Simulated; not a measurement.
# TlI: one input, then a changed one

The cell is COD entry 9008795, as deposited and not checked against the literature; nothing was relaxed.

First run: DFT, r2SCAN, PAW with the program's default frozen-core files, scalar-relativistic.

Command: `dft run input.yaml --threads 1 --pin off --max-ram 2048MiB --backend cpu --events-out ev --progress --plain --runs-dir out` The run took 8.3 s on 1 thread of Intel(R) Xeon(R) Platinum 8488C (Sapphire Rapids), on a shared host, peak memory 0.58 GiB.

```yaml
crystal:
  lattice:
    - [4.198, 0.0, 0.0]
    - [0.0, 4.198, 0.0]
    - [0.0, 0.0, 4.198]
  atoms:
    - { symbol: Tl, position: [0.0, 0.0, 0.0] }
    - { symbol: I, position: [0.5, 0.5, 0.5] }
kpoints:
  mp_grid: { grid: [6, 6, 6] }
  band_path:
    path:
      - [0.0, 0.0, 0.0]
      - [0.0, 0.5, 0.0]
      - [0.5, 0.5, 0.0]
      - [0.0, 0.0, 0.0]
      - [0.5, 0.5, 0.5]
      - [0.0, 0.5, 0.0]
      - [0.5, 0.5, 0.5]
      - [0.5, 0.5, 0.0]
    npoints: 5
scf:
  occupations: { method: fermi_dirac, width: 0.03 }
hamiltonian:
  xc: r2scan
  pseudopotentials: { kind: paw }
output:
  forces: true
  stress: true
  eigenvalues: true
  efg: { contact_densities: true }
  write_density: true
  write_potential: true
  elf: true
  volumetric_format: npy
```

Result: converged; pressure 0.73 GPa; gap on the k mesh 1.96 eV; 6 SCF iterations.

Spin–orbit coupling is left out, though it moves levels of the heavy atoms by tenths of an eV or more.

A second input differs as follows:

```diff
@@ -21,5 +21,6 @@
     npoints: 5
 scf:
-  occupations: { method: fermi_dirac, width: 0.03 }
+  occupations: { method: fixed }
+  max_iter: 60
 hamiltonian:
   xc: r2scan
@@ -30,7 +31,3 @@
   eigenvalues: true
   efg: { contact_densities: true }
-  write_density: true
-  write_potential: true
-  elf: true
-  volumetric_format: npy
```

Task: Does the change harm the result?

Result: Not here: the run converged; energy at zero smearing 0.0 meV/atom from the first run; pressure 0.73 GPa; gap on the k mesh 1.96 eV; 6 SCF iterations, as expected: fixed occupations are right for a crystal with a gap and fail only for metals.
